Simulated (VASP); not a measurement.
Runs of VASP 6.6.1 on Ag3Au2. The cell holds a slab with vacuum, 5 atoms: a = 2.915 Å, b = 2.915 Å, c = 24.461 Å, α = 90.00°, β = 90.00°, γ = 120.00°. 

| task | level | U | cell | smearing | dipole correction | atoms held fixed (from 0) | LDAUTYPE | hund's J | gap on the mesh (eV) | largest force (eV/Å) | work function (eV) |
| --- | --- | --- | --- | --- | --- | --- | --- | --- | --- | --- | --- |
| relaxation of the atoms | PBEsol | - | atoms relaxed from: the (0 0 1) slab of AgAu, cut from the database cell, not relaxed | gaussian 0.05 eV | yes | [0, 3] | - | - | none | - | - |
| relaxation of the atoms | PBE+D4 | - | atoms relaxed from: the (0 0 1) slab of AgAu, cut from the database cell, not relaxed | gaussian 0.05 eV | yes | [0, 3] | - | - | none | - | - |
| single point | PBE | - | the (0 0 1) slab of AgAu, cut from the database cell, not relaxed | fermi-dirac 0.05 eV | yes | - | - | - | none | (a) | 4.71 |
| work function | PBE | - | the (0 0 1) slab of AgAu, cut from the database cell, not relaxed | gaussian 0.05 eV | yes | - | - | - | none | (b) | 4.74 |
| single point | RPBE+D3+U | Ag d U = 4 eV, J = 1.0 eV, Au d U = 6.2 eV, J = 1.0 eV | the (0 0 1) slab of AgAu, cut from the database cell, not relaxed | fermi-dirac 0.02 eV | - | - | 1 | 1 | none | 0.33 | - |

Alike in all rows: potentials or basis VASP PAW PBE potentials, release 64 (Ag, Au); no spin polarisation; k mesh 10 × 10 × 1; cutoff (eV) 520.

**Question.** Estimate the missing entries.

**Answer.** (a) 0.22; (b) 0.23.

Caveats: the PAW data sets were made with another functional, which shifts forces and pressure a little (some runs); U without spin polarisation on a metal has little footing (some runs); the U is typed as a test and isn't derived for this compound (some runs).

A k mesh can miss the band edges, and the runs leave out spin-orbit coupling on Ag, Au.

A gap of «none» marks a metal or a gap under the smearing width.

Run times: 5 timed runs behind this took 98 s to 16 min of wall time each (median 3.1 min), on one MPI rank of Intel Xeon Platinum 8559C (Emerald Rapids). For example: RPBE+D3+U single point, 2.6 min; PBE single point, 3.1 min; PBEsol relaxation, 11 min; PBE+D4 relaxation, 16 min. Launch command: `mpirun -np 1 vasp_std > vasp.out`. Each time covers all that its run computed. The hosts were shared with other jobs.
